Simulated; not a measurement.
A calculation with the unnamed code. Plane-wave DFT: an element X is put into a periodic supercell of the crystal below and the atoms relax. X is one of the candidates, and is told by the neutral defect's formation energy over the elements (uncorrected), its moments where the run had spin, and its relaxed neighbours, eight at most.

```
cell
1.0
     0.0000    3.2228    3.2228
     3.2228    0.0000    3.2228
     3.2228    3.2228    0.0000
Te Pb
1 1
Direct
  0.0000 0.0000 0.0000
  0.5000 0.5000 0.5000
```

host atoms in supercell: 32
functional: PBEsol
wave cutoff: 420 eV
k mesh: 2, 2, 2
k shift: 0.5, 0.5, 0.5 mesh steps
gaussian smearing: 0.02 eV
start displacement: 0 angstrom
electrons started on: no chosen atoms
candidate elements: Mg, Ti, Se, Br, Y, Ba
found formation energy: -0.175 eV
found largest move from host sites: 0.084 angstrom

| supercell vector | supercell times a (host cell vectors) | supercell times b (host cell vectors) | supercell times c (host cell vectors) |
| --- | --- | --- | --- |
| A | 1 | -3 | 1 |
| B | 1 | 1 | 1 |
| C | -3 | 1 | 1 |

| change element | change kind | change place a (host cell vectors) | change place b (host cell vectors) | change place c (host cell vectors) |
| --- | --- | --- | --- | --- |
| X | on Te | 1 | 0 | 1 |

| found neighbour element | found neighbour distance (angstrom) |
| --- | --- |
| Pb | 3.139 |
| Pb | 3.139 |
| Pb | 3.139 |
| Pb | 3.139 |
| Pb | 3.139 |
| Pb | 3.139 |

Problem. Which element is X?

Solution. Se.

Caveats: the atoms kept the symmetry of the start, so a distorted state could lie lower; the supercell is small.

Cost: 4 timed runs behind this (inputs of 2 to 32 atoms) took 0.85 to 25 s of wall time each, on 8 threads of Arm Neoverse V2. Among them: PBEsol cell relaxation (2 atoms), 1.2 s; PBEsol single point (32 atoms), 8.1 s; PBEsol relaxation (32 atoms), 25 s. The times give a sense of scale, and aren't a controlled comparison. The machines were shared, so the times are rough. The program was a development build.
